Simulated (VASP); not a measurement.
A calculation with VASP 6.6.1 of Mg3Fe (native input, structure from a POSCAR):

File INCAR:

```
PREC = Accurate
ENCUT = 520
EDIFF = 1E-7
ISMEAR = 0
SIGMA = 0.1
LREAL = F
LASPH = T
NELM = 120
ALGO = Normal
ISIF = 2
LWAVE = F
LCHARG = F
ISPIN = 2
MAGMOM = 3 0 0 0
LORBIT = 11
LMAXMIX = 4
GGA = PE
```

The input KPOINTS:

```
Automatic mesh
0
Gamma
  9 6 5
```

POSCAR

```
Mg3Fe
2.9334
    0.999996931888      0.000000000000      0.000000000000
    0.000000000000      1.591862003136      0.000000000000
    0.000000000000      0.000000000000      1.755240335447
Fe Mg
1 3
Direct
    0.0000000000      0.0000000000      0.1588130000
    0.0000000000      0.5000000000      0.8578410000
    0.5000000000      0.5000000000      0.3201740000
    0.5000000000      0.0000000000      0.6631730000
```

Potentials or basis: VASP PAW PBE potentials, release 64 (Fe, Mg).

Run with:

```bash
$ cat potpaw_PBE.64/Fe/POTCAR potpaw_PBE.64/Mg/POTCAR > POTCAR
$ mpirun -np 1 vasp_std > vasp.out
```

The cell comes from a database or a generator and needn't be the stable form of this composition.

Task: Write the same calculation in another form: ASE script, structure by space group and Wyckoff sites.

Result: As run:

Contents of run.py:

```python
from ase.calculators.vasp import Vasp
from ase.dft.bandgap import bandgap
from ase.spacegroup import crystal

atoms = crystal(
    ['Fe', 'Mg', 'Mg', 'Mg'],
    basis=[[0.0, 0.0, 0.158813], [0.0, 0.5, 0.857841], [0.5, 0.5, 0.320174], [0.5, 0.0, 0.663173]],
    spacegroup=25,
    setting=1,
    cellpar=[2.933391, 4.669568, 5.148822, 90.0, 90.0, 90.0],
    primitive_cell=True,
)
atoms.set_initial_magnetic_moments([3.0, 0.0, 0.0, 0.0])
calc = Vasp(
    directory='calc',
    xc='pbe',
    pp='PBE',
    setups='recommended',
    prec='Accurate',
    encut=520,
    ediff=1e-07,
    ismear=0,
    sigma=0.1,
    lreal=False,
    lasph=True,
    nelm=120,
    algo='Normal',
    isif=2,
    lwave=False,
    lcharg=False,
    ispin=2,
    lorbit=11,
    lmaxmix=4,
    kpts=[9, 6, 5],
    gamma=True,
)
atoms.calc = calc

print('energy (eV):', atoms.get_potential_energy())
print('free energy (eV):', atoms.get_potential_energy(force_consistent=True))
print('forces (eV/A):')
print(atoms.get_forces())
print('stress (eV/A^3, Voigt):', atoms.get_stress())
print('Fermi level (eV):', calc.get_fermi_level())
print('moment (muB):', atoms.get_magnetic_moment())
print('site moments (muB):', atoms.get_magnetic_moments())
gap, top, bottom = bandgap(calc)
print('band gap (eV):', gap, 'from (spin, k, band)', top, 'to', bottom)
```

Potentials or basis: VASP PAW PBE potentials, release 64 (Fe, Mg).

Launch:

```console
$ python run.py
```

Both were run:

|  | native input, structure from a POSCAR | ASE script, structure by space group and Wyckoff sites |
| --- | --- | --- |
| Pressure | 3.0 GPa | 3.0 GPa |
| Largest force | 0.166 eV/Å | 0.166 eV/Å |
| Band gap on the k mesh | none (metal or under the smearing width) | none (metal or under the smearing width) |
| Net moment | 2.31 μB per cell | 2.31 μB per cell |
| Site moments | Fe +2.45; Mg +0.00, -0.02 μB | Fe +2.45; Mg +0.00, -0.02 μB |
| Valence electrons inside the program's atomic spheres | Fe 6.85; Mg 0.42, 0.41, 0.40 | Fe 6.85; Mg 0.42, 0.41, 0.40 |

Keys that steer only the numerical path or the files written may differ.

Time and hardware: of two timed runs behind this (PBE single point; inputs of 4 atoms), the shorter needed 3.2 min of wall time and the longer 3.4 min, on one MPI rank of Intel Xeon Platinum 8375C (Ice Lake). The hosts were shared, so the times are rough.
